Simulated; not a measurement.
Which way does BeF2 + MgI2 ⇌ BeI2 + MgF2 run?

Plane-wave DFT with scalar-relativistic PAW potentials, cutoff 420 eV, Γ-centred meshes chosen by cell and gap, Gaussian smearing with energies taken to zero width. Every cell was relaxed (cell and atoms) in a run of its own, within the symmetry of its start. Functional: PBE.

Total energies hold large constants for each element; a whole number of eV per atom of each element is taken off below, which cancels in a balanced reaction.

| compound | lowest structure computed | structures tried | V (Å³/atom) | gap on mesh (eV) | E (eV per formula unit, common shift removed) |
| --- | --- | --- | --- | --- | --- |
| BeF2 | P6_222 | 5 | 12.58 | 8.10 | -8.7043 |
| MgI2 | P-3m1 | 6 | 40.24 | 3.63 | -2.8225 |
| BeI2 | Ibam | 4 | 45.50 | 4.23 | -1.3284 |
| MgF2 | P4_2/mnm | 7 | 11.38 | 6.84 | -9.5552 |

Q: Work out the reaction energy at 0 K.

A: ΔE = E(BeI2) + E(MgF2) − E(BeF2) − E(MgI2) = 0.643 eV, or 62 kJ per mole of reaction (107 meV/atom). The left side is lower: Be takes F and Mg takes I. Pauling's electronegativities (Mg 1.31, Be 1.57; F 3.98, I 2.66) would pair Mg with F, the most ionic bond; the result goes the other way, so matching of sizes, lattice energies or covalent bonding outweigh it. All four are computed as solids; where they are solids at ordinary conditions entropy changes little. A lower structure that wasn't tried would shift the value, and mixed crystals may lie lower than either side.

Spin-orbit coupling is left out, which matters for the bands of heavy elements. Each cell of BeI2, MgI2 holds layers, chains or molecules, and where no dispersion correction was added their binding is poorly described.

Timing: 4 timed runs behind this (PBE cell relaxation; inputs of 3 to 9 atoms) took 10 to 73 s of wall time each, on one thread of various Arm Neoverse and Intel Xeon processors. Launch command: `dft run input.yaml --threads 1 --pin off --max-ram 2560MiB --backend cpu --events-out ev --progress --plain --runs-dir out`. The hosts were shared, and the program was a development build.
